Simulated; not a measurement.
Cell and atoms are relaxed with the symmetry kept. Start:

```cif
data_structure
_symmetry_space_group_name_H-M 'I-42d'
_symmetry_Int_Tables_number 122
_cell_length_a 5.7927
_cell_length_b 5.7927
_cell_length_c 9.1091
_cell_angle_alpha 90.000
_cell_angle_beta 90.000
_cell_angle_gamma 90.000
_cell_volume 305.66
loop_
_atom_site_label
_atom_site_type_symbol
_atom_site_symmetry_multiplicity
_atom_site_Wyckoff_symbol
_atom_site_fract_x
_atom_site_fract_y
_atom_site_fract_z
_atom_site_occupancy
Ge1 Ge 4 a 0.00000 0.00000 0.00000 1
S1 S 8 d 0.22389 0.25000 0.12500 1
```

Level of theory: DFT PBE, scalar-relativistic, plane waves, PAW.

Settings: cutoff 420 eV, Γ-centred mesh 6×6×6 on the computed 6-atom cell, Gaussian smearing of 0.02 eV; no spin polarisation.

**Question.** What does it relax to?

**Answer.** The volume doesn't move by more than 0.01 Å³/atom to 25.47 Å³/atom, and the energy changes by under 0.1 meV/atom. Final structure:
Space group I-42d (No. 122). a = 5.793 Å, b = 5.793 Å, c = 9.109 Å, α = 90.00°, β = 90.00°, γ = 90.00°
```json
{"atom": "Ge", "site": "4a", "symmetry": "-4..", "x": "0.0000", "y": "0.0000", "z": "0.0000"}
{"atom": "S", "site": "8d", "symmetry": ".2.", "x": "0.2239", "y": "0.2500", "z": "0.1250"}
```

This form isn't the usual stable structure of the compound.

Cost: a run of the PBE cell relaxation behind this (6 atoms in its input) took 28 s of wall time on one thread of Arm Neoverse V1. The command was `dft run input.yaml --threads 1 --pin off --max-ram 2560MiB --backend cpu --events-out ev --progress --plain --runs-dir out`. The host was shared with other jobs. The program was a development build.
